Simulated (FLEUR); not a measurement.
# NbPd2 (Immm) in FLEUR: notebook, part 2 of 2

FLEUR MaX-R8.1 (later development tree). The steps go on from the part before.

### Step 3. Equation of state, r2SCAN, 14.79 Å³/atom (volume scaled by 0.94)

Changes to inp.xml since step 2:

```diff
@@ -6,3 +6,3 @@
    <calculationSetup>
-      <cutoffs Kmax="4.1" Gmax="12.7" GmaxXC="12.7" numbands="0"/>
+      <cutoffs Kmax="4.12" Gmax="12.8" GmaxXC="12.8" numbands="0"/>
       <scfLoop itmax="80" minDistance="0.0001" maxIterBroyd="30" imix="Anderson" alpha="0.05" precondParam="0.0" spinf="2.0" sdNocoIR="T"/>
@@ -27,3 +27,3 @@
       <xi:include xmlns:xi="http://www.w3.org/2001/XInclude" href="sym.xml"> </xi:include>
-      <bulkLattice scale="1.0">
+      <bulkLattice scale="0.9795861087">
          <bravaisMatrix>
@@ -37,3 +37,3 @@
       <species name="Palladium (Pd)" element="Pd" atomicNumber="46">
-         <mtSphere radius="2.46" gridPoints="813" logIncrement="0.016"/>
+         <mtSphere radius="2.38" gridPoints="813" logIncrement="0.016"/>
          <atomicCutoffs lmax="10" lnonsphr="10"/>
@@ -54,3 +54,3 @@
       <species name="Niobium (Nb)" element="Nb" atomicNumber="41">
-         <mtSphere radius="2.46" gridPoints="813" logIncrement="0.016"/>
+         <mtSphere radius="2.38" gridPoints="813" logIncrement="0.016"/>
          <atomicCutoffs lmax="10" lnonsphr="10"/>
```

Potentials or basis: all-electron, FLAPW.

The run is started by

```console
$ inpgen -f crystal.txt -profile fastHighL
$ # inp.xml edited to the form shown
$ fleur_MPI
```

What it wrote:

```text
Welcome to FLEUR        (www.flapw.de)
      MaX-Release 8.1          (www.max-centre.eu)
 func_ids         498         497         498         497
 MetaGGA potential functional detected - V_tau will be computed
 Auxiliary Potential for radial basis: exchange=         117  correlation=         130
The functional 'Re-regularized SCAN exchange by Furness et al' is an exchange functional, it belongs to the 'MGGA' family and is defined in the reference(s):
[1] J. W. Furness, A. D. Kaplan, J. Ning, J. P. Perdew, and J. Sun.,  J. Phys. Chem. Lett. 11, 8208-8215 (2020)
[2] J. W. Furness, A. D. Kaplan, J. Ning, J. P. Perdew, and J. Sun.,  J. Phys. Chem. Lett. 11, 9248-9248 (2020)
The functional 'Re-regularized SCAN correlation by Furness et al' is a correlation functional, it belongs to the 'MGGA' family and is defined in the reference(s):
[1] J. W. Furness, A. D. Kaplan, J. Ning, J. P. Perdew, and J. Sun.,  J. Phys. Chem. Lett. 11, 8208-8215 (2020)
[2] J. W. Furness, A. D. Kaplan, J. Ning, J. P. Perdew, and J. Sun.,  J. Phys. Chem. Lett. 11, 9248-9248 (2020)
 Using same functional for VXC and EXC
[... 39 lines left out ...]
 Using same functional for VXC and EXC
 Iteration:     3   Distance:      30.09510999 me/bohr^3
The functional 'Hammer, Hansen, and Norskov' is an exchange functional, it belongs to the 'GGA' family and is defined in the reference(s):
[1] B. Hammer, L. B. Hansen, and J. K. Nørskov.,  Phys. Rev. B 59, 7413 (1999)
[... 89 lines left out ...]
The functional 'Hammer, Hansen, and Norskov' is an exchange functional, it belongs to the 'GGA' family and is defined in the reference(s):
[1] B. Hammer, L. B. Hansen, and J. K. Nørskov.,  Phys. Rev. B 59, 7413 (1999)
The functional 'Perdew, Burke & Ernzerhof' is a correlation functional, it belongs to the 'GGA' family and is defined in the reference(s):
[1] J. P. Perdew, K. Burke, and M. Ernzerhof.,  Phys. Rev. Lett. 77, 3865 (1996)
[2] J. P. Perdew, K. Burke, and M. Ernzerhof.,  Phys. Rev. Lett. 78, 1396 (1997)
 Using same functional for VXC and EXC
 Iteration:    17   Distance:       0.00031525 me/bohr^3
The functional 'Hammer, Hansen, and Norskov' is an exchange functional, it belongs to the 'GGA' family and is defined in the reference(s):
[1] B. Hammer, L. B. Hansen, and J. K. Nørskov.,  Phys. Rev. B 59, 7413 (1999)
The functional 'Perdew, Burke & Ernzerhof' is a correlation functional, it belongs to the 'GGA' family and is defined in the reference(s):
[1] J. P. Perdew, K. Burke, and M. Ernzerhof.,  Phys. Rev. Lett. 77, 3865 (1996)
[2] J. P. Perdew, K. Burke, and M. Ernzerhof.,  Phys. Rev. Lett. 78, 1396 (1997)
 Using same functional for VXC and EXC
 Iteration:    18   Distance:       0.00009989 me/bohr^3

 ********************************************************************
 Run finished successfully
 Stop message:
   all done
 ********************************************************************
```

It took 7.7 min on 1 thread of Arm Neoverse V2, shared host; peak memory 0.15 GiB.

What came out:

* Free energy: -378648.3545 eV
* Band gap on the k mesh: none (metal or under the smearing width)
* Valence electrons inside the program's atomic spheres: Pd 16.71; Nb 10.61 (radii Pd 2.38, Nb 2.38 bohr)

Caveat: the meta-GGA is that of a development version, with a GGA for the radial functions and cores and without core tails.

### Step 4. Equation of state, r2SCAN, 15.10 Å³/atom (volume scaled by 0.96)

Changes to inp.xml since step 3:

```diff
@@ -27,3 +27,3 @@
       <xi:include xmlns:xi="http://www.w3.org/2001/XInclude" href="sym.xml"> </xi:include>
-      <bulkLattice scale="0.9795861087">
+      <bulkLattice scale="0.9864848297">
          <bravaisMatrix>
```

The run is started by

```console
$ inpgen -f crystal.txt -profile fastHighL
$ # inp.xml edited to the form shown
$ fleur_MPI
```

It took 8.1 min on 1 thread of Arm Neoverse V2, shared host; peak memory 0.16 GiB.

It converged, with:

| Property | Result |
| --- | --- |
| Free energy | -378648.4124 eV |
| Band gap on the k mesh | none (metal or under the smearing width) |
| Valence electrons inside the program's atomic spheres | Pd 16.68; Nb 10.58 (radii Pd 2.38, Nb 2.38 bohr) |

Caveat: the meta-GGA is that of a development version, with a GGA for the radial functions and cores and without core tails.

### Step 5. Equation of state, r2SCAN, 15.73 Å³/atom

Changes to inp.xml since step 4:

```diff
@@ -27,3 +27,3 @@
       <xi:include xmlns:xi="http://www.w3.org/2001/XInclude" href="sym.xml"> </xi:include>
-      <bulkLattice scale="0.9864848297">
+      <bulkLattice scale="1.0000000000">
          <bravaisMatrix>
```

The run is started by

```console
$ inpgen -f crystal.txt -profile fastHighL
$ # inp.xml edited to the form shown
$ fleur_MPI
```

It took 8.9 min on 1 thread of Arm Neoverse V2, shared host; peak memory 0.17 GiB.

Results (log left out):

| Quantity | Value |
| --- | --- |
| Free energy | -378648.4409 eV |
| Band gap on the k mesh | none (metal or under the smearing width) |
| Valence electrons inside the program's atomic spheres | Pd 16.63; Nb 10.51 (radii Pd 2.38, Nb 2.38 bohr) |

Caveat: the meta-GGA is that of a development version, with a GGA for the radial functions and cores and without core tails.

### Step 6. Equation of state, r2SCAN, 16.36 Å³/atom (volume scaled by 1.04)

Changes to inp.xml since step 5:

```diff
@@ -27,3 +27,3 @@
       <xi:include xmlns:xi="http://www.w3.org/2001/XInclude" href="sym.xml"> </xi:include>
-      <bulkLattice scale="1.0000000000">
+      <bulkLattice scale="1.0131594038">
          <bravaisMatrix>
```

Potentials or basis: all-electron, FLAPW.

The run is started by

```console
$ inpgen -f crystal.txt -profile fastHighL
$ # inp.xml edited to the form shown
$ fleur_MPI
```

Run time: 9.2 min. Hardware: 1 thread of Arm Neoverse V2, shared host; peak memory 0.17 GiB.

Results (log left out):

```yaml
Free_energy: -378648.3739 eV
Band_gap_on_the_k_mesh: none (metal or under the smearing width)
Valence_electrons_inside_the_program's_atomic_spheres: Pd 16.58; Nb 10.46 (radii Pd 2.38, Nb 2.38 bohr)
```

Caveat: the meta-GGA is that of a development version, with a GGA for the radial functions and cores and without core tails.

### Step 7. Equation of state, r2SCAN, 16.68 Å³/atom (volume scaled by 1.06)

Changes to inp.xml since step 6:

```diff
@@ -27,3 +27,3 @@
       <xi:include xmlns:xi="http://www.w3.org/2001/XInclude" href="sym.xml"> </xi:include>
-      <bulkLattice scale="1.0131594038">
+      <bulkLattice scale="1.0196128224">
          <bravaisMatrix>
```

The run is started by

```console
$ inpgen -f crystal.txt -profile fastHighL
$ # inp.xml edited to the form shown
$ fleur_MPI
```

Wall time 9.4 min (1 thread of Arm Neoverse V2, shared host); peak memory 0.17 GiB.

The run converged. Its results:

| Property | Result |
| --- | --- |
| Free energy | -378648.3110 eV |
| Band gap on the k mesh | none (metal or under the smearing width) |
| Valence electrons inside the program's atomic spheres | Pd 16.56; Nb 10.43 (radii Pd 2.38, Nb 2.38 bohr) |

Caveat: the meta-GGA is that of a development version, with a GGA for the radial functions and cores and without core tails.

### Step 8. Equation of state, r2SCAN

No new run: the results of the series are fitted here.

Results:

```
Equilibrium volume                        : 15.59 Å³/atom
Bulk modulus at fixed shape and positions : 211 GPa
```

Energy against volume, from the lowest point:
| volume (Å³/atom) | energy (meV/atom) |
| --- | --- |
| 14.790 | 28.79 |
| 15.104 | 9.52 |
| 15.734 | 0.00 |
| 16.363 | 22.35 |
| 16.678 | 43.30 |

Caveat: the meta-GGA is that of a development version, with a GGA for the radial functions and cores and without core tails; the cell was scaled at fixed shape and fractional positions, which overstates the stiffness of a crystal with free parameters, most of all of layers and chains.
